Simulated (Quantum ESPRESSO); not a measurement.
# HfN in Quantum ESPRESSO: convergence with k mesh

Crystal: HfN.

```xyz
2
Lattice="0.0000 2.2560 2.2560 2.2560 0.0000 2.2560 2.2560 2.2560 0.0000" Properties=species:S:1:pos:R:3 pbc="T T T"
Hf   -0.0046    0.0271    0.0837
N     2.2932    2.2570    2.2327
```

The cell isn't the ideal one: atoms moved at random, drawn with an rms of 0.05 Å.

| Item | Value |
| --- | --- |
| Program | Quantum ESPRESSO 7.5 |
| Task | single point |
| Functional | PBE |
| Potentials or basis | GBRV 1.5 PBE |
| Cutoff | 612 eV |
| Density cutoff | 4898 eV |
| k mesh | 2 × 2 × 2 |
| Occupations | cold, width 0.1 eV |
| Spin | no spin polarisation |

These are the settings of the first run; the series varies k mesh, with any setting tied to it.

Hardware: 1 thread of Intel(R) Xeon(R) Platinum 8259CL CPU @ 2.50GHz (Skylake/Cascade Lake), with other jobs on the host.

```tsv
k mesh	energy less the tightest run, at zero smearing (meV/atom)	pressure (GPa)	largest force (eV/Å)	SCF cycles	CPU time (s)	peak memory (GiB)
2 × 2 × 2	2.43	6.49	0.288	9	7.7	0.16
3 × 3 × 3	117.54	9.70	1.739	9	8.6	0.16
4 × 4 × 4	-0.09	7.64	1.360	10	12	0.17
6 × 6 × 6	-19.72	7.30	1.522	10	22	0.18
8 × 8 × 8	6.52	7.70	1.421	10	42	0.21
9 × 9 × 9	-6.38	7.45	1.394	10	56	0.23
10 × 10 × 10	0.75	7.51	1.417	10	76	0.25
12 × 12 × 12	-5.19	7.44	1.453	10	130	0.31
14 × 14 × 14	0.00	7.53	1.414	10	200	0.41
```

Against the tightest run, the pressure stays within 0.1 GPa from 9 × 9 × 9 on. Not settled before the last step: the energy (to 1 meV/atom), the largest force (to 0.005 eV/Å). Meshes of other sizes hit other points, so gaps and Fermi surfaces needn't settle smoothly. The tightest run that finished is the yardstick and may itself not be fully converged.

The run has no spin-orbit coupling, so splittings on Hf are missing.
